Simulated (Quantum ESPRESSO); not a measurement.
# InP under changes of volume

One of the cells (25.728 Å³/atom); the others are scaled copies at fixed shape and fractional positions:

```xyz
4
Lattice="4.1681 0.0000 0.0000 -2.0841 3.6097 0.0000 0.0000 0.0000 6.8400" Properties=species:S:1:pos:R:3 pbc="T T T"
In    0.0000    2.4065    0.0013
In    2.0841    1.2032    3.4213
P     0.0000    2.4065    2.5637
P     2.0841    1.2032    5.9837
```

Measurements of this composition are mostly on another form, of space group No. 216.

* Program: Quantum ESPRESSO 7.5
* Functional: PBE
* Potentials or basis: SSSP 1.3 efficiency PBE
* Cutoff: 748 eV
* Density cutoff: 5987 eV
* k mesh: 7 × 7 × 4
* Occupations: fermi-dirac, width 0.05 eV
* Spin: no spin polarisation

| volume (Å³/atom) | energy over the lowest point (meV/atom) | pressure (GPa) | gap on the mesh (eV) | largest force (eV/Å) |
| --- | --- | --- | --- | --- |
| 24.184 | 43.36 | 6.6 | 1.01 | 0.018 |
| 24.699 | ? | ? | ? | ? |
| 25.213 | 11.91 | 3.2 | 0.77 | 0.006 |
| 25.728 | 3.78 | 1.8 | 0.66 | 0.002 |
| 26.242 | 0.00 | 0.5 | 0.54 | 0.003 |
| 26.757 | 0.13 | -0.6 | 0.43 | 0.007 |
| 27.272 | 3.77 | -1.7 | 0.33 | 0.010 |

Q: What does the run at 24.699 Å³/atom give?

A: Energy over the lowest point 24.92 meV/atom; pressure 4.8 GPa; gap on the mesh 0.89 eV; largest force 0.012 eV/Å.

Worked out: A Birch-Murnaghan fit of order 3 (a polynomial in V^(-2/3)) to the other rows has its minimum at 26.48 Å³/atom with B0 = V·E''(V) = 59 GPa and B' = 4.6 at fixed shape and positions, which overstates the stiffness. It gives 24.90 meV/atom at 24.699 Å³/atom, against the run's 24.92, and -dE/dV = 4.9 GPa, against 4.8. A straight line through the other rows of the gap, of slope -5.69 eV per unit of ln V (its deformation potential), gives 0.89 eV, against the run's 0.89.

Energies are extrapolated to zero smearing.

Caveats: spin-orbit coupling is left out, which moves the levels of the heavy elements; an odd mesh through Γ misses points on the zone boundary, where band edges often lie (some runs).

Time and hardware: 7 timed runs behind this (PBE single point; inputs of 4 atoms) needed 64 to 79 s of wall time each (median 66 s), on one thread of Arm Neoverse V2. Launch command: `OMP_NUM_THREADS=1 pw.x -in pw.in > pw.out`. The hosts were shared with other jobs.
